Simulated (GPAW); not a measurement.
The system is NdTe.

```
CELL_PARAMETERS angstrom
0.00000 3.13100 3.13100
3.13100 0.00000 3.13100
3.13100 3.13100 0.00000
ATOMIC_POSITIONS crystal
Nd 0.00000 0.00000 0.00000
Te 0.50000 0.50000 0.50000
```

```yaml
Program: GPAW 26.7.0
Task: single point
Functional: PBE
Potentials_or_basis: GPAW PAW data sets (gpaw-data 1.2.1)
Cutoff: 800 eV
Basis: pw
k_mesh: 7 × 7 × 7
Occupations: fermi-dirac, width 0.05 eV
Spin: collinear spin, ferromagnetic start
Starting_moments: "[3.0, 0.0] μB"
```

On this cell: pressure 4.0 GPa; largest force zero by symmetry; net moment 3.73 μB per cell; site moments Nd +3.33; Te -0.05 μB; band gap on the k mesh none (metal or under the smearing width).

The same run follows on a disturbed copy (atoms moved at random, drawn with an rms of 0.05 Å):

```
CELL_PARAMETERS angstrom
0.00000 3.13100 3.13100
3.13100 0.00000 3.13100
3.13100 3.13100 0.00000
ATOMIC_POSITIONS crystal
Nd 0.00619 0.00062 0.99032
Te 0.50126 0.49894 0.50359
```

Task: What changes?

Result: The energy (extrapolated to zero smearing) moves by +3.7 meV/atom; pressure 4.0 GPa; largest force 0.299 eV/Å; net moment 3.73 μB per cell; site moments Nd +3.33; Te -0.05 μB; band gap on the k mesh none (metal or under the smearing width).

Forces in eV/Å, atoms in the order of the input:
```
Nd   0.220  0.158 -0.125
Te  -0.220 -0.158  0.125
```

Caveats: one-centre terms of the f shell are cut off; the magnetic or orbital state may not be the lowest; spin-orbit coupling is left out, which moves the levels of the heavy elements; without U or exact exchange the f levels are misplaced, which can close gaps and shift moments and volumes.

Timing: of two timed runs behind this (PBE single point; inputs of 2 atoms), the shorter took 97 s of wall time and the longer 15 min, on one thread of Arm Neoverse V1. The hosts were shared, so the times are rough.
